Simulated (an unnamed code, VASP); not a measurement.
**TiH in VASP and in the unnamed code**

```
Ti H
1.0
     2.87758    0.00000    0.00000
    -1.43879    2.49206    0.00000
     0.00000    0.00000    5.26329
Ti H
2 2
Cartesian
  0.0000 0.0000 2.6316
  0.0000 0.0000 0.0000
  0.0000 1.6614 1.3158
  1.4388 0.8307 3.9475
```

The cell comes from a database or a generator and needn't be the stable form of this composition.

Alike in both runs: task single point; functional PBEsol; k mesh 11 × 11 × 5; occupations gaussian, width 0.02 eV; no spin polarisation.

|  | VASP | unnamed code |
| --- | --- | --- |
| version | VASP 6.6.1 | unnamed code |
| potentials or method | VASP PAW PBE potentials, release 54 (Ti_sv, H) | unnamed-code PAW |
| plane-wave cutoff (eV) | 520 | 420 |
| valence electrons in the cell | 26 | 26 |

The unnamed code gave:

- gap on the k mesh at the Fermi level (eV): none
- pressure (GPa): -5.0
- largest component of the traceless stress (GPa): 1.42

Task: Which values does VASP return?

Result: gap on the k mesh at the Fermi level (eV): none; pressure (GPa): -5.1; largest component of the traceless stress (GPa): 1.46.

A gap of «none» marks a metal or a gap that the smearing closes.

Caveats: the PAW data sets were made with another functional, which shifts forces and pressure a little (VASP); the PAW data sets come from PBE, with cores solved anew for the run's functional, which leaves a small shift of forces and pressure (unnamed code).

Cost of the runs:

- unnamed code: 1 s of wall time on 2 threads of an Arm Neoverse V2, started by `dft run input.yaml --threads 2 --pin off --max-ram 5632MiB --backend cpu --events-out ev --progress --plain --runs-dir out`.

Each time is that of a single run on a shared host, so it is rough. A run may also have computed things that aren't shown. The unnamed code was a development build. These times show the scale of the cost.
